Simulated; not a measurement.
Runs of the program on AlNi3. The structure is cubic, space group Fm-3m (No. 225). Conventional cell: a = 5.604 Å, b = 5.604 Å, c = 5.604 Å, α = 90.00°, β = 90.00°, γ = 90.00°. Ni (site symmetry -43m) is surrounded by 4 Al at 2.43 Å and 4 Ni at 2.43 Å. Ni (site symmetry m-3m) has 8 Ni at 2.43 Å as nearest neighbours. Around Al (site symmetry m-3m) lie 8 Ni at 2.43 Å. The cell comes from a database or a generator and needn't be the stable form of this composition.

```tsv
task	level	potentials or basis	spin	cutoff (eV)	basis error allowed	gap on the mesh (eV)	pressure (GPa)	moment (μB)	V0 of scaled cells (Å³/atom)	B0 (GPa)
equation of state	PBEsol	all-electron LAPW, scalar-relativistic	collinear, ferromagnetic start	-	0.001 eV/atom	-	-	-	(a)	200
equation of state	LDA	all-electron LAPW, scalar-relativistic	collinear, ferromagnetic start	-	0.002 eV/atom	-	-	-	10.60	(b)
band structure	LDA	all-electron LAPW, scalar-relativistic	collinear, ferromagnetic start	305	0.002 eV/atom	-	-7.4	0.00	-	-
single point	PBEsol	all-electron LAPW, scalar-relativistic	off	305	0.002 eV/atom	none	-0.8	-	-	-
single point	PBEsol	all-electron LAPW, scalar-relativistic	collinear, ferromagnetic start	329	0.001 eV/atom	none	-0.8	0.00	-	-
band structure	PBEsol	all-electron PAW datasets made for the crystal	collinear, ferromagnetic start	340	-	-	-0.8	0.00	-	-
band structure	PBEsol	all-electron LAPW, non-relativistic	collinear, ferromagnetic start	305	0.002 eV/atom	-	2.4	0.00	-	-
band structure	r2SCAN	all-electron LAPW, scalar-relativistic	collinear, ferromagnetic start	305	0.002 eV/atom	-	0.0	0.00	-	-
equation of state	r2SCAN	all-electron LAPW, scalar-relativistic	collinear, ferromagnetic start	-	0.002 eV/atom	-	-	-	11.00	200
band structure	PBEsol	all-electron LAPW, inner shells corrected to Dirac's equation	collinear, ferromagnetic start	305	0.002 eV/atom	-	-0.8	0.00	-	-
band structure	PBEsol	all-electron LAPW, scalar-relativistic	collinear, ferromagnetic start	305	0.002 eV/atom	-	-0.8	0.00	-	-
single point	PBEsol	all-electron LAPW, scalar-relativistic	collinear, ferrimagnetic start	305	0.002 eV/atom	none	-0.8	0.00	-	-
```

Alike in all rows: cell as given; k mesh 8 × 8 × 8; smearing fermi-dirac 0.05 eV.

Question: Estimate the missing entries.

Answer: (a) 10.96; (b) 219.

A k mesh can miss the band edges.

A gap of «none» marks a metal or a gap under the smearing width.

Not every run made on this cell is shown here.

Wall time of the runs with 4 atoms in the input: PBEsol single point (3 runs), 3.4 to 15 s each; LDA band structure, 20 s; PBEsol band structure (4 runs), 20 to 36 s each; r2SCAN band structure, 36 s; PBEsol equation of state, 1.7 min; LDA equation of state, 1.8 min; r2SCAN equation of state, 3.9 min. They ran on 4 threads of various Arm Neoverse and Intel Xeon processors. This isn't a like-for-like benchmark. The hosts were shared, and the program was a development build.
